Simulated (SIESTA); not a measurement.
The system is GdAlO3.

```
CELL_PARAMETERS angstrom
3.73533 0.00000 0.00000
0.00000 3.73533 0.00000
0.00000 0.00000 3.73533
ATOMIC_POSITIONS crystal
Gd 0.00000 0.00000 0.00000
Al 0.50000 0.50000 0.50000
O 0.50000 0.50000 0.00000
O 0.50000 0.00000 0.50000
O 0.00000 0.50000 0.50000
```

The cell comes from a database or a generator and needn't be the stable form of this composition.

* Program: SIESTA 5.4.2
* Task: single point
* Functional: PBEsol
* Potentials or basis: PseudoDojo 0.4 standard with PseudoDojo 3+ lanthanides (4f in the core) (PBE and PBEsol files)
* Basis: DZP (energy shift 0.003 Ry; two zetas on semicore shells)
* Grid cutoff: 800 Ry
* Energy shift: 0.003 Ry
* k mesh: 7 × 7 × 7
* Occupations: fermi-dirac, width 0.05 eV
* Spin: collinear spin, ferromagnetic start
* Starting moments: [7.0, 0.0, 0.0, 0.0, 0.0] μB

On this cell: pressure -5.5 GPa; largest force zero by symmetry; net moment 0.00 μB per cell; band gap on the k mesh 2.84 eV, indirect (least direct gap 3.30 eV).

The same run follows on a disturbed copy (atoms moved at random, drawn with an rms of 0.05 Å):

```
CELL_PARAMETERS angstrom
3.73533 0.00000 0.00000
0.00000 3.73533 0.00000
0.00000 0.00000 3.73533
ATOMIC_POSITIONS crystal
Gd 0.99478 0.00410 0.99531
Al 0.49852 0.49632 0.48417
O 0.50122 0.49273 0.98561
O 0.51602 0.00117 0.52014
O 0.98709 0.49478 0.50137
```

**Question.** What changes?

**Answer.** The energy moves by +24.6 meV/atom; pressure -4.9 GPa; largest force 1.611 eV/Å; net moment 0.00 μB per cell; band gap on the k mesh 2.84 eV, indirect (least direct gap 3.28 eV).

Forces on the atoms (eV/Å):
```
Gd  -0.157  0.009 -0.382
Al  -0.516  0.306  0.480
O   -0.340  0.126  1.068
O   -0.527 -0.541 -0.702
O    1.540  0.098 -0.463
```

Stress tensor (GPa, compression positive):
```
-4.57  0.06  0.03
 0.06 -4.72  0.13
 0.03  0.13 -5.29
```

Caveats: the potentials were made for another functional, which shifts forces and pressure; spin-orbit coupling is left out, which moves the levels of the heavy elements; an odd mesh through Γ misses points on the zone boundary, where band edges often lie; the 4f electrons are frozen in the core as for a trivalent ion, so they carry no moment and show no levels; the basis of atomic orbitals isn't converged, which shifts pressures, moduli and gaps.

Cost: of two timed runs behind this (PBEsol single point; inputs of 5 atoms), the shorter needed 5.3 min of wall time and the longer 5.5 min, on one thread of Arm Neoverse V2. Launch command: `siesta < GdAlO3.fdf > GdAlO3.out 2>&1`. The hosts were shared with other jobs, which can slow a run.
